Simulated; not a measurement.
# Trial inputs on Tl

All trials start from this input:

```yaml
crystal:
  lattice:
    - [-1.941, 1.941, 1.941]
    - [1.941, -1.941, 1.941]
    - [1.941, 1.941, -1.941]
  atoms:
    - { symbol: Tl, position: [0.0, 0.0, 0.0] }
basis:
  ecutwfc: 420
kpoints:
  mp_grid: { grid: [6, 6, 6] }
hamiltonian:
  xc: pbe
scf:
  occupations: { method: gaussian, width: 0.1 }
output:
  forces: true
  stress: true
  eigenvalues: true
```

Command:

```bash
dft run input.yaml --threads 1 --pin off --max-ram 1331MiB --backend cpu --events-out ev --progress --plain --runs-dir out
```

The run converges in 6 SCF iterations on 16 irreducible k-points: pressure 2.37 GPa, no gap.

The inputs are trials, many of them unsound on purpose. Their numbers show the effect of the settings and aren't properties of the material. Each trial's input is given as a difference from the reference's; energies are extrapolated to zero smearing where there is one, and pressure is positive in compression.

Trial 1:

```diff
 hamiltonian:
+  dispersion: true
 scf:
+  self_checks: high
+  max_iter: 79
```

What does the program give?

The program refuses the input:

```text
Error: YAML parse error: error: line 14 column 15: hamiltonian.dispersion: expected `none`, `rvv10`, `d3bj`, `d3bjatm`, `d4` or a map `{method: …, s8: …, a1: …, a2_bohr: …}` (numbers without units, a2 in bohr) or `{method: …, functional: …}`, got a boolean
```

Next try, with these keys changed back:

```diff
 hamiltonian:
-  dispersion: true
```

The run converges in 6 SCF iterations on 16 irreducible k-points: the reference's energy to 0.01 meV per atom, pressure 2.37 GPa, no gap.

Trial 2:

```diff
 basis:
-  ecutwfc: 420
+  ecutwfc: "18 Ry"
 kpoints:
-  mp_grid: { grid: [6, 6, 6] }
+  mp_grid: { kspacing: 0.37 }
 hamiltonian:
-  xc: pbe
+  xc: revpbe
 scf:
-  occupations: { method: gaussian, width: 0.1 }
+  occupations: { method: fermi_dirac, width: 0.21 }
+  lower_state_search: "off"
```

What happens?

The run converges in 6 SCF iterations on 20 irreducible k-points: pressure 3.97 GPa (unreliable at so low a cutoff), no gap. It warns that the cutoff lies under the recommended one, 420 eV for these potentials.

Trial 3 (volume scaled):

```diff
 crystal:
   lattice:
-    - [-1.941, 1.941, 1.941]
-    - [1.941, -1.941, 1.941]
-    - [1.941, 1.941, -1.941]
+    - [-1.9538546793, 1.9538546793, 1.9538546793]
+    - [1.9538546793, -1.9538546793, 1.9538546793]
+    - [1.9538546793, 1.9538546793, -1.9538546793]
   atoms:
-    - { symbol: Tl, position: [0.0, 0.0, 0.0] }
+    - { symbol: Tl, position: [0.0, 0.0, 0.0], spin: -0.5 }
 basis:
-  ecutwfc: 420
+  xc_grid: 1
 kpoints:
-  mp_grid: { grid: [6, 6, 6] }
+  mp_grid: { grid: [5, 1, 7] }
 hamiltonian:
+  dispersion: none
 scf:
+  lower_state_search: "off"
+  max_iter: 20
 output:
+  populations: true
+magnetization:
+  spin_polarized: true
```

What does the program give?

The run converges in 12 SCF iterations on 18 irreducible k-points: pressure -12.79 GPa, no gap, cell moment 0.00 μB. It warns that the starting moments were lost; that the mesh lowers the symmetry.

Trial 4 (the one atom moved, which only shifts the crystal as a whole):

```diff
 crystal:
   atoms:
-    - { symbol: Tl, position: [0.0, 0.0, 0.0] }
+    - { symbol: Tl, position: [-0.0178998669, 0.0006631091, 0.0047904659] }
 kpoints:
-  mp_grid: { grid: [6, 6, 6] }
+  mp_grid: { grid: [3, 2, 2] }
 scf:
-  occupations: { method: gaussian, width: 0.1 }
+  occupations: { method: tetrahedron }
 output:
+  dos: { method: smearing }
```

What happens?

The run converges in 6 SCF iterations on 6 irreducible k-points: energy 1.10 eV per atom below the reference, pressure -1.48 GPa, no gap. It warns that the printed bands weren't solved further after the SCF; that the mesh lowers the symmetry; that forces and stress under tetrahedra may miss the energy's slope.

Trial 5:

```diff
-basis:
-  ecutwfc: 420
+basis: {}
 scf:
-  occupations: { method: gaussian, width: 0.1 }
+  occupations: { method: fermi_dirac, width: 1.2 }
+  max_iter: 64
```

How does this run end?

The run converges in 7 SCF iterations on 16 irreducible k-points: energy 59.1 meV per atom below the reference (the smearing is far too wide for the extrapolation to zero width), pressure 6.64 GPa, no gap.

Trial 6:

```diff
 basis:
-  ecutwfc: 420
+  ecutwfc: 500
 kpoints:
-  mp_grid: { grid: [6, 6, 6] }
+  mp_grid: { grid: [1, 1, 1] }
 hamiltonian:
-  xc: pbe
+  xc: r2scan
 scf:
+  convergence: { dr2_threshold: "1e-4 eV" }
```

What happens?

The run converges in 6 SCF iterations on 1 irreducible k-point: pressure 6.35 GPa, no gap. It warns that the SCF threshold is loose for the forces; that the SCF threshold is loose for the stress.

Trial 7 (volume scaled):

```diff
 crystal:
   lattice:
-    - [-1.941, 1.941, 1.941]
-    - [1.941, -1.941, 1.941]
-    - [1.941, 1.941, -1.941]
+    - [-2.0157262103, 2.0157262103, 2.0157262103]
+    - [2.0157262103, -2.0157262103, 2.0157262103]
+    - [2.0157262103, 2.0157262103, -2.0157262103]
 basis:
-  ecutwfc: 420
+  ecutwfc: 500
 kpoints:
-  mp_grid: { grid: [6, 6, 6] }
+  mp_grid: { grid: [2, 2, 2] }
 hamiltonian:
-  xc: pbe
+  xc: r2scan
+  dispersion: d4
 scf:
-  occupations: { method: gaussian, width: 0.1 }
+  occupations: { method: methfessel_paxton }
+  mixing: { ndim: 2, globalisation: backtrack }
+  max_iter: 87
```

What happens?

The run converges in 7 SCF iterations on 3 irreducible k-points: pressure 2.88 GPa, no gap.

Trial 8 (volume scaled):

```diff
 crystal:
   lattice:
-    - [-1.941, 1.941, 1.941]
-    - [1.941, -1.941, 1.941]
-    - [1.941, 1.941, -1.941]
+    - [-1.9538546793, 1.9538546793, 1.9538546793]
+    - [1.9538546793, -1.9538546793, 1.9538546793]
+    - [1.9538546793, 1.9538546793, -1.9538546793]
 basis:
-  ecutwfc: 420
+  ecutwfc: 160
 kpoints:
-  mp_grid: { grid: [6, 6, 6] }
+  mp_grid: { grid: [7, 4, 5] }
 hamiltonian:
-  xc: pbe
+  xc: pbesol
 scf:
+  n_extra_bands: 8
```

What happens?

The run converges in 7 SCF iterations on 71 irreducible k-points: pressure -2.08 GPa (unreliable at so low a cutoff), no gap. It warns that the cutoff lies under the recommended one, 420 eV for these potentials; that the mesh lowers the symmetry.

Trial 9:

```diff
 basis:
-  ecutwfc: 420
+  ecutwfc: 500
 kpoints:
-  mp_grid: { grid: [6, 6, 6] }
+  mp_grid: { kspacing: 0.38 }
 hamiltonian:
-  xc: pbe
+  xc: r2scan
```

How does this run end?

The run converges in 6 SCF iterations on 20 irreducible k-points: pressure 0.73 GPa, no gap.

Trial 10:

```diff
 scf:
+  eigensolver: { kind: rmm-diis }
+  max_iter: 66
+md:
+  n_steps: 4
+  timestep: 1.0
+  ensemble: nvt_langevin
```

How does this run end?

The program refuses the input:

```text
Error: YAML parse error: error: line 16 column 24: unknown variant `rmm-diis`, expected one of auto, dense, davidson, support_functions
```

Next try, with these keys changed back:

```diff
 scf:
-  eigensolver: { kind: rmm-diis }
```

The program refuses the input:

```text
Error: invalid value for `md.temperature`: is required — the nvt_* ensembles, npt_langevin and the maxwell_boltzmann velocity draw need a target temperature in K
```

Wall-clock times, where recorded: revPBE single point, 1.9 s; PBEsol single point, 3.2 s; PBE single point (5 runs), 2.2 to 6.1 s each; r2SCAN single point (2 runs), 3.7 to 3.9 s each; r2SCAN+D4 single point, 5.1 s. They ran on one thread (processor not recorded). Each time covers all that its run computed. The program was a development build.
